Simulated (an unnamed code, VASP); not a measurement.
# Two plane-wave programs on ZrN

```
Zr N
1.0
     0.00000    2.33086    2.33086
     2.33086    0.00000    2.33086
     2.33086    2.33086    0.00000
Zr N
1 1
Direct
  0.00000 0.00000 0.00000
  0.25000 0.25000 0.25000
```

Alike in both runs: task relaxation of cell and atoms; functional PBEsol; k mesh 8 × 8 × 8; occupations gaussian, width 0.1 eV; no spin polarisation.

|  | VASP | unnamed code |
| --- | --- | --- |
| version | VASP 6.6.1 | unnamed code |
| potentials or method | VASP PAW PBE potentials, release 64 (Zr_sv, N) | scalar-relativistic, plane waves, PAW |
| plane-wave cutoff (eV) | 600 | 420 |
| valence electrons in the cell | 17 | 17 |

The unnamed code gave:

```
gap on the k mesh at the Fermi level, each at its own relaxed structure (eV) : none
relaxed volume (Å³/atom)                                                     : 14.92
relaxed cell length with the largest relative difference (Å)                 : 3.481
energy change over the relaxation (meV/atom)                                 : -270
```

Task: Estimate VASP's values.

Result: gap on the k mesh at the Fermi level, each at its own relaxed structure (eV): none; relaxed volume (Å³/atom): 14.99; relaxed cell length with the largest relative difference (Å): 3.487; energy change over the relaxation (meV/atom): -275.

A gap of «none» marks a metal or a gap that the smearing closes.

Caveats: the volume moved by over 15 %; the PAW data sets were made with another functional, which shifts forces and pressure a little (VASP).
